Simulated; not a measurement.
An input (plane waves, PAW) for Li2O that has something wrong with it:

```yaml
crystal:
  lattice:
    - [0.0, 2.2865646898, 2.2865646898]
    - [2.2865646898, 0.0, 2.2865646898]
    - [2.2865646898, 2.2865646898, 0.0]
  atoms:
    - { symbol: Li, position: [0.25, 0.25, 0.25] }
    - { symbol: Li, position: [0.75, 0.75, 0.75] }
    - { symbol: O, position: [0.0, 0.0, 0.0] }
basis:
  ecutwfc: 500
  ecutrho_ratio: 4
kpoints:
  mp_grid: { grid: [8, 8, 8] }
hamiltonian:
  xc: r2scan
scf:
  occupations: { method: gaussian, width: 0.05 }
  max_iter: 80
output:
  forces: true
  stress: true
total_charge: 10
```

Launched as:
```sh
dft run input.yaml --threads 4 --pin off --max-ram 7168MiB --backend cpu --events-out ev --progress --plain --runs-dir out
```

What is wrong with it?

A charge that the system can't hold. Against the sound input: total_charge: 10 (the cap on iterations is only a precaution).

What the program printed:

```
SCF iter   1: F=—  HF=-768.440357 eV  |F-HF|=—  |Δ(HF+E_count)|=         —  Δρ=3.06e-1  dr2=1.56e1  dr2_τ=8.07e0
SCF iter   2: F=—  HF=-758.036579 eV  |F-HF|=—  |Δ(HF+E_count)|=    1.04e1  Δρ=1.54e-1  dr2=3.92e0  dr2_τ=2.80e-2
SCF iter   3: F=—  HF=-761.144293 eV  |F-HF|=—  |Δ(HF+E_count)|=    3.11e0  Δρ=6.13e-4  dr2=2.47e-5  dr2_τ=1.45e-5
SCF iter   4: F=—  HF=-761.157203 eV  |F-HF|=—  |Δ(HF+E_count)|=   1.29e-2  Δρ=2.74e-4  dr2=1.06e-5  dr2_τ=1.80e-6
SCF iter   5: F=—  HF=-761.158697 eV  |F-HF|=—  |Δ(HF+E_count)|=   1.49e-3  Δρ=2.48e-4  dr2=1.04e-5  dr2_τ=3.30e-7
SCF iter   6: F=—  HF=-761.159006 eV  |F-HF|=—  |Δ(HF+E_count)|=   3.09e-4  Δρ=1.78e-5  dr2=6.30e-8  dr2_τ=4.38e-9
SCF iter   7: F=-761.159016 eV  HF=-761.159015 eV  |F-HF|=6.48e-7  |Δ(HF+E_count)|=   9.83e-6  Δρ=8.56e-6  dr2=1.36e-8  dr2_τ=4.21e-10
SCF iter   8: F=-761.159017 eV  HF=-761.159017 eV  |F-HF|=6.55e-9  |Δ(HF+E_count)|=   1.22e-6  Δρ=1.13e-6  dr2=2.11e-10  dr2_τ=5.04e-12
```

```
SCF 1 converged in 8 iterations: F = -761.159017 eV  dr2 = 2.11e-10
SCF converged after 8 iterations
an eigenvalue changed by more than its tolerance at an iteration that met the thresholds in force, so the SCF went on 1 time: the last check found none over its tolerance
Free energy (F): -761.159017 eV
E sigma→0 (E₀):  -761.136674 eV
Entropy (-TS):   -0.044685 eV (-14.895 meV/atom)
Fermi energy:    -50.514211 eV
--- Forces (eV/Å), atoms counted from 1 ---
  atom   1  Li     0.00000000     0.00000000     0.00000000
  atom   2  Li     0.00000000     0.00000000     0.00000000
  atom   3  O      0.00000000     0.00000000     0.00000000
--- Stress (GPa, compression-positive) ---
      294.339418       0.000000       0.000000
        0.000000     294.339418       0.000000
        0.000000       0.000000     294.339418
  P = ⅓ Tr σ = 294.3394 GPa (2943.394 kbar)
```

The run converged all the same; its pressure of 294 GPa shows the fault against the sound run's. The net charge is balanced by a uniform background. Cost: 0.67 s on 4 threads of Arm Neoverse V1, on a shared host, peak memory 0.32 GiB. The run before the change (r²SCAN, 500 eV, 8×8×8 mesh) gave:

| run | P (GPa) | gap on the mesh (eV) | cell moment (μB) | largest force component (eV/Å) |
| --- | --- | --- | --- | --- |
| sound | 0.0 | 5.77 | – | 0.000 |
| spoiled | 294.3 | 0 (bands touch) | – | 0.000 |

The chain of runs began from a cell as deposited in COD, expanded in volume.

Of that run: Kohn–Sham gaps of semilocal functionals lie under measured ones, often by a third or more.
